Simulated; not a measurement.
# How much do the gradients of Na₆MgCl₈ depend on the method?

Cell: a Materials Project structure (computed, not necessarily an observed phase), taken as it stands.

Space group Fm-3m (No. 225); a = 11.1331 Å.

| site | Wyckoff | site symmetry | x | y | z |
| --- | --- | --- | --- | --- | --- |
| Na | 24d | m.mm | 0.0000 | 0.2500 | 0.2500 |
| Mg | 4a | m-3m | 0.0000 | 0.0000 | 0.0000 |
| Cl8 | 8c | -43m | 0.2500 | 0.2500 | 0.2500 |
| Cl10 | 24e | 4m.m | 0.2273 | 0.5000 | 0.5000 |

One atom of each set is listed; the run and its k-mesh use a cell of 15 atoms with edges of 7.87, 7.87, 7.87 Å.

First run. Computed with an electronic-structure code: DFT, PBE, plane waves and PAW, scalar-relativistic, 420 eV cutoff, Γ-centred 5×5×5 k-points, Fermi–Dirac smearing 0.02 eV.

```json
{"site": "Na", "V_zz (10²¹ V/m²)": "0.27", "η": "0.64"}
{"site": "Cl10", "V_zz (10²¹ V/m²)": "2.42", "η": "0.00"}
```

Second run. The same atoms and settings, except that the functional is r2SCAN and the cutoff is 500 eV.

Q: Given the first result, estimate the second.

A: 

| site | V_zz | η | change of V_zz |
| --- | --- | --- | --- |
| Na | 0.26 | 0.60 | -0.01 |
| Cl10 | 2.32 | 0.00 | -0.10 |

The largest change of V_zz is on Cl10, from 2.42 to 2.32. In per cent, |V_zz| changes by -4 on Cl (all sites that start above 0.5). Sites without a gradient aren't listed.

Timing: of two timed runs behind this (inputs of 15 atoms), the shorter needed 25 s of wall time and the longer 49 s, on one thread of Arm Neoverse V2. Launch command: `dft run input.yaml --threads 1 --pin off --max-ram 2560MiB --backend cpu --events-out ev --progress --plain --runs-dir out`. The hosts were shared, and the program was a development build.
